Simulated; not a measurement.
# VP: frozen-core PAW against all-electron methods

```yaml
crystal:
  lattice:
    - [3.18000, 0.00000, 0.00000]
    - [-1.59000, 2.75396, 0.00000]
    - [0.00000, 0.00000, 6.22000]
  atoms:
    - { symbol: V, position: [0.00000, 0.00000, 0.00000] }
    - { symbol: V, position: [0.00000, 0.00000, 0.50000] }
    - { symbol: P, position: [0.33333, 0.66667, 0.25000] }
    - { symbol: P, position: [0.66667, 0.33333, 0.75000] }
```

Atoms are numbered in the order listed.

The cell is COD entry 9008921, as deposited and not checked against the literature; nothing was relaxed.

Levels of theory: DFT, PBE, PAW with the program's default frozen-core files, scalar-relativistic; DFT, PBE, all-electron PAW with datasets made for the crystal, scalar-relativistic; DFT, PBE, all-electron LAPW, scalar-relativistic.

For PAW: a Γ-centred 13×13×6 k mesh, Fermi–Dirac smearing of 0.08 eV, cutoff 420 eV, spin-polarised from start moments V1 1.5, V2 1.5 μB (the moments died away, and the run ended non-magnetic). The crystal-made all-electron datasets (AE datasets) take a cutoff of 260 eV at this cell. LAPW targets a basis error of 1 meV/atom. The runs share mesh, smearing and spin set-up. Plane-wave (PAW) pressures include the program's estimate of the Pulay term.

Stress and pressure are positive in compression.

In a metal, gradients converge slowly with the k mesh: the values move by tens of per cent from one mesh to another, at times in sign, so only the comparison on one mesh counts.

Levels count from the Fermi level.

```json
{"quantity": "pressure (GPa)", "PAW": "-2.50", "AE datasets": "-2.50", "LAPW": "-2.49"}
{"quantity": "stress xx (GPa)", "PAW": "-2.97", "AE datasets": "-2.96", "LAPW": "-2.96"}
{"quantity": "stress zz (GPa)", "PAW": "-1.56", "AE datasets": "-1.57", "LAPW": "-1.57"}
{"quantity": "highest filled level at H (eV)", "PAW": "-0.523", "AE datasets": "-0.523", "LAPW": "-0.523"}
{"quantity": "lowest empty level at H (eV)", "PAW": "1.490", "AE datasets": "1.490", "LAPW": "1.490"}
{"quantity": "highest filled level at A (eV)", "PAW": "-1.607", "AE datasets": "-1.607", "LAPW": "-1.607"}
{"quantity": "lowest empty level at A (eV)", "PAW": "0.232", "AE datasets": "0.232", "LAPW": "0.232"}
{"quantity": "highest filled level at M (eV)", "PAW": "-0.334", "AE datasets": "-0.336", "LAPW": "-0.336"}
{"quantity": "lowest empty level at M (eV)", "PAW": "0.380", "AE datasets": "0.381", "LAPW": "0.381"}
{"quantity": "field gradient Vzz at V1 (10²¹ V/m²)", "PAW": "-2.55", "AE datasets": "-2.51", "LAPW": "–"}
{"quantity": "field gradient Vzz at P3 (10²¹ V/m²)", "PAW": "-1.74", "AE datasets": "-1.75", "LAPW": "–"}
```

PAW's pressure differs from the LAPW value by about 0.01 GPa or less.

Time and hardware: 3 timed runs behind this (inputs of 4 atoms) took 56 s to 2.1 min of wall time each, on one thread (processor not recorded). The program was a development build.
